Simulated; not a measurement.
## Stress against strain in Ga₂Pt

```
CELL_PARAMETERS angstrom
0.00000 2.95550 2.95550
2.95550 0.00000 2.95550
2.95550 2.95550 0.00000
ATOMIC_POSITIONS crystal
Ga 0.25000 0.25000 0.25000
Ga 0.75000 0.75000 0.75000
Pt 0.00000 0.00000 0.00000
```

Atoms are numbered in the order listed.

The cell is COD entry 9009033, as deposited and not checked against the literature; nothing was relaxed.

Spin–orbit coupling is left out, though it moves levels of the heavy atoms by tenths of an eV or more.

Computed with DFT, PBEsol, all-electron LAPW, scalar-relativistic.

Numerical set-up: a Γ-centred 12×12×12 k mesh, Fermi–Dirac smearing of 0.05 eV, basis error target 1 meV/atom, no spin polarisation.

The strain is applied along the Cartesian axes of the cell as listed (the other components stay zero). Fractional coordinates are held (clamped ions).

σ is the change of stress from the unstrained cell, whose pressure is 0.63 GPa (positive in compression); in σ tension is positive, so slopes are stress–strain coefficients at that pressure. In a metal the k mesh adds noise.

Only quantities that a quadratic follows smoothly over the whole series are listed; rougher ones are left out.

```csv
εzz,σzz (GPa),σxx (GPa)
-0.0200,-3.33,-2.66
0.0000,0.00,0.00
0.0100,1.51,1.22
0.0200,2.93,2.37
```

(1) Fit the series and read off the stiffness at zero strain.

(2) One run, at εzz = -0.0100, is withheld. Predict its row.

Results:

(1) Least-squares fits y = p0 + p1 x + p2 x² to the rows give σzz (GPa): p1 = 156, p2 = -500; σxx (GPa): p1 = 126, p2 = -360. So C11 = 156 GPa and C12 = 126 GPa, which gives B = (C11 + 2 C12)/3 = 136 GPa.

(2) The fits give -1.62, -1.29; the run gave -1.61, -1.29.

Cost: 5 timed runs behind this (inputs of 3 atoms) took 2.4 to 3.8 min of wall time each (median 3.5 min), on one thread of Arm Neoverse V1 or Intel Xeon Platinum 8488C (Sapphire Rapids). Launch command: `dft run input.yaml --threads 1 --pin off --max-ram 4096MiB --backend cpu --events-out ev --progress --plain --runs-dir out`. The hosts were shared, and the program was a development build.
